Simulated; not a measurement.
Crystal: BaO.

```
Ba O
1.0
     0.00000    2.75000    2.75000
     2.75000    0.00000    2.75000
     2.75000    2.75000    0.00000
Ba O
1 1
Direct
  0.00000 0.00000 0.00000
  0.50000 0.50000 0.50000
```

```yaml
Program: an electronic-structure code
Task: relaxation of cell and atoms
Functional: B3LYP
Potentials_or_basis: built-in PAW
Cutoff: "420 eV (not typed: the program's choice for these potentials)"
k_mesh: 4 × 4 × 4
Occupations: fermi-dirac, width 0.05 eV
Spin: no spin polarisation
```

At the start: volume 20.80 Å³/atom.

Problem. How do energy, volume and symmetry change on relaxing?

Solution. It ends after 6 steps and the volume is 21.94 Å³/atom (+5.5 %); space group Fm-3m (No. 225, to 0.05 Å).

The path:
```
step  energy change (eV)  largest force (eV/Å)  volume (Å³)
   1              0.0000                0.0000        41.59
   2             -0.0232                0.0000        44.07
   3             -0.0242                0.0000        43.80
   4             -0.0297                0.0000        43.80
   5             -0.0296                0.0000        43.89
   6             -0.0300                0.0000        43.89
```

Final structure:
```cif
data_structure
_symmetry_space_group_name_H-M 'P 1'
_symmetry_Int_Tables_number 1
_cell_length_a 3.9593
_cell_length_b 3.9593
_cell_length_c 3.9593
_cell_angle_alpha 60.000
_cell_angle_beta 60.000
_cell_angle_gamma 60.000
_cell_volume 43.89
loop_
_atom_site_label
_atom_site_type_symbol
_atom_site_fract_x
_atom_site_fract_y
_atom_site_fract_z
_atom_site_occupancy
Ba1 Ba 0.00000 0.00000 0.00000 1
O1 O 0.50000 0.50000 0.50000 1
```

Caveat: the k mesh is coarse (spacing up to 0.49 Å⁻¹), so the values aren't converged, least of all with exact exchange; the plane-wave basis is chosen anew once the cell has moved, so the energies of steps on either side of that aren't comparable; the PAW data sets come from PBE, with cores solved anew for the run's functional, which leaves a small shift of forces and pressure.

Cost: a run of the B3LYP cell relaxation behind this (2 atoms in its input) took 45 s (wall time) on 2 threads of Arm Neoverse V1, with a peak memory of 0.65 GiB. Command: `dft run input.yaml --threads 2 --pin off --max-ram 5632MiB --backend cpu --events-out ev --progress --plain --runs-dir out`. The host was shared with other jobs. The program was a development build.
